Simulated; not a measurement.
A plane-wave DFT run (scalar-relativistic PAW potentials unless the input names others): input and command.

```yaml
crystal:
  lattice:
    - [0.0, 2.0930001257, 2.0620690894]
    - [2.0620690894, 0.0, 2.0620690894]
    - [2.0620690894, 2.0930001257, 0.0]
  atoms:
    - { symbol: Au, position: [0.0, 0.0, 0.0] }
basis:
  ecutwfc: 500
kpoints:
  mp_grid: { grid: [24, 24, 24] }
hamiltonian:
  xc: r2scan
  hubbard: { sites: [{ species: Au, l: f, u_eff: 4.0 }] }
scf:
  occupations: { method: gaussian, width: 0.15 }
  max_iter: 80
output:
  forces: true
  eigenvalues: true
  stress: true
```

```bash
dft run input.yaml --threads 1 --pin off --max-ram 2560MiB --backend cpu --events-out ev --progress --plain --runs-dir out
```

What will the program do with this input?

The program refuses it, because of a U on a shell that isn't there (hamiltonian.hubbard: not typed → {"sites": [{"species": "Au", "l": "f", "u_eff": 4.0}]}). Without that key it is accepted.

Abridged log:
```
Error: inconsistent input (hamiltonian.hubbard.sites[].l, hamiltonian.hubbard.sites[].shell): hamiltonian.hubbard: the Au pseudopotential carries no l=3 pseudo-atomic shell — pick an l its table provides
```